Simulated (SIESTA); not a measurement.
## ZrPbO3 under changes of volume

One of the cells (14.912 Å³/atom); the others are scaled copies at fixed shape and fractional positions:

```
Pb Zr O
1.0
     4.20893    0.00000    0.00000
     0.00000    4.20893    0.00000
     0.00000    0.00000    4.20893
Pb Zr O
1 1 3
Cartesian
  2.1045 2.1045 2.1045
  0.0000 0.0000 0.0000
  0.0000 2.1045 0.0000
  0.0000 0.0000 2.1045
  2.1045 0.0000 0.0000
```

The cell is a database's computed one.

- Program: SIESTA 5.4.2
- Functional: PBEsol
- Potentials or basis: PseudoDojo 0.4 standard (PBEsol files)
- Basis: DZP (energy shift 0.003 Ry; two zetas on semicore shells)
- Grid cutoff: 800 Ry
- Energy shift: 0.003 Ry
- k mesh: 4 × 4 × 4
- Occupations: fermi-dirac, width 0.05 eV
- Spin: no spin polarisation

```tsv
volume (Å³/atom)	energy over the lowest point (meV/atom)	pressure (GPa)	gap on the mesh (eV)
14.018	6.29	5.3	2.33
14.316	0.00	1.5	2.28
14.614	0.34	-1.8	2.22
14.912	6.63	-4.9	2.16
15.211	?	?	?
15.509	34.99	-10.1	2.05
15.807	55.81	-12.3	2.00
```

Problem. What does the run at 15.211 Å³/atom give?

Solution. Energy over the lowest point 18.41 meV/atom; pressure -7.7 GPa; gap on the mesh 2.10 eV.

Worked out: A Birch-Murnaghan fit of order 3 (a polynomial in V^(-2/3)) to the other rows has its minimum at 14.45 Å³/atom with B0 = V·E''(V) = 166 GPa and B' = 4.3. It gives 18.42 meV/atom at 15.211 Å³/atom, against the run's 18.41, and -dE/dV = -7.6 GPa, against -7.7. A straight line through the other rows of the gap, of slope -2.79 eV per unit of ln V, gives 2.11 eV, against the run's 2.10.

Energies are extrapolated to zero smearing.

Caveats: spin-orbit coupling is left out, which as a rule narrows the gap of such compounds by several tenths of an eV; the basis of atomic orbitals isn't converged, which shifts pressures, moduli and gaps.

A mesh can miss the band edges.

Run times: 7 timed runs behind this (PBEsol single point; inputs of 5 atoms) took 1.8 to 2.4 min of wall time each (median 1.9 min), on one thread of Arm Neoverse V2. Launch command of the longest: `siesta < ZrPbO3.fdf > ZrPbO3.out 2>&1`. The hosts were shared with other jobs.
